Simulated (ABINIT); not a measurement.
Here is an ABINIT 10.8.3 (patched build) calculation.

The input run.abi:

```
# Datasets: one volume each
ndtset 7
getwfk -1
scalecart1 3*0.9795861087
scalecart2 3*0.9864848297
scalecart3 3*0.9932883884
scalecart4 3*1.0000000000
scalecart5 3*1.0066227096
scalecart6 3*1.0131594038
scalecart7 3*1.0196128224

# Pseudopotentials
pp_dirpath "./"
pseudos "Hg.GGA_PBE-JTH.xml, S.GGA_PBE-JTH.xml"

# Structure
acell 4.1377767515 4.1377767515 4.1377767515 Angstrom
rprim
     0.0000000000     0.7071067812     0.7071067812
     0.7071067812     0.0000000000     0.7071067812
     0.7071067812     0.7071067812     0.0000000000
ntypat 2
znucl 80 16
natom 2
typat 1 2
xred
     0.0000000000     0.0000000000     0.0000000000
     0.7500000000     0.7500000000     0.7500000000

# Plane-wave basis
ecut 20.0
pawecutdg 40.0

# k points
kptopt 1
ngkpt 8 8 8
nshiftk 1
shiftk 0.0 0.0 0.0

# Exchange and correlation
ixc 14
vdw_xc 7

# Bands and occupations
nband 13
occopt 3
tsmear 0.05 eV

# SCF cycle
nstep 100
tolvrs 1.0e-9

# Output
iomode 3
prtwf 1
prtden 0
prteig 0
prtebands 0
enunit 1
```

Potentials or basis: JTH PAW PBE v2.0.

Launch:

```sh
$ abinit run.abi > log 2>&1
```

**Question.** What does it give for the bulk modulus?

**Answer.** 57 GPa.

**Question.** Estimate the pressure derivative of the bulk modulus.

**Answer.** 5.0 (rough: it moves with the points fitted).

Energy against volume, from the lowest point:
```tsv
volume (Å³/atom)	energy (meV/atom)
23.544	37.91
24.045	21.37
24.546	9.78
25.047	2.90
25.548	0.00
26.049	0.71
26.550	4.58
```

Caveat: pressures at fixed basis lie under the slope of the energies; the PAW data sets were made with another functional, which shifts forces and pressure a little. The run has no spin-orbit coupling, so splittings on Hg are missing.

Cost: the revPBE+D3(BJ) equation of state behind this (2 atoms in its input) took 3.3 min of wall time on one thread of Arm Neoverse V1. The host was shared, so the time is rough.
